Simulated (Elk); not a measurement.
## AgCl under changes of volume

One of the cells (20.652 Å³/atom); the others are scaled copies at fixed shape and fractional positions:

```
CELL_PARAMETERS angstrom
3.45672 0.00000 0.00000
0.00000 3.45672 0.00000
0.00000 0.00000 3.45672
ATOMIC_POSITIONS crystal
Ag 0.00000 0.00000 0.00000
Cl 0.50000 0.50000 0.50000
```

Measurements of this composition are mostly on another form, of space group No. 225.

- Program: Elk 11.2.3 (patched build)
- Functional: PBE
- Potentials or basis: APW+lo converged
- rgkmax: 10
- k mesh: 8 × 8 × 8
- Occupations: fermi-dirac, width 0.05 eV
- Spin: no spin polarisation

```tsv
volume (Å³/atom)	energy over the lowest point (meV/atom)	gap on the mesh (eV)
19.032	10.23	0.60
19.437	3.61	0.59
19.842	0.00	0.58
20.652	0.54	0.57
21.057	4.05	0.57
21.462	?	?
```

Q: What does the run at 21.462 Å³/atom give?

A: Energy over the lowest point 9.39 meV/atom; gap on the mesh 0.57 eV.

Worked out: A Birch-Murnaghan fit of order 3 (a polynomial in V^(-2/3)) to the other rows has its minimum at 20.19 Å³/atom with B0 = V·E''(V) = 47 GPa and B' = 5.3. It gives 9.40 meV/atom at 21.462 Å³/atom, against the run's 9.39. A straight line through the other rows of the gap, of slope -0.3 eV per unit of ln V, extrapolates to 0.56 eV, against the run's 0.57.

Energies are extrapolated to zero smearing.

A mesh can miss the band edges. Spin-orbit coupling on Ag is left out.

Cost: 6 timed runs behind this (PBE equation of state; inputs of 2 atoms) took 21 to 26 s of wall time each (median 24 s), on 4 threads of Arm Neoverse V2. Launch command: `OMP_NUM_THREADS=4 elk`. The hosts were shared with other jobs.
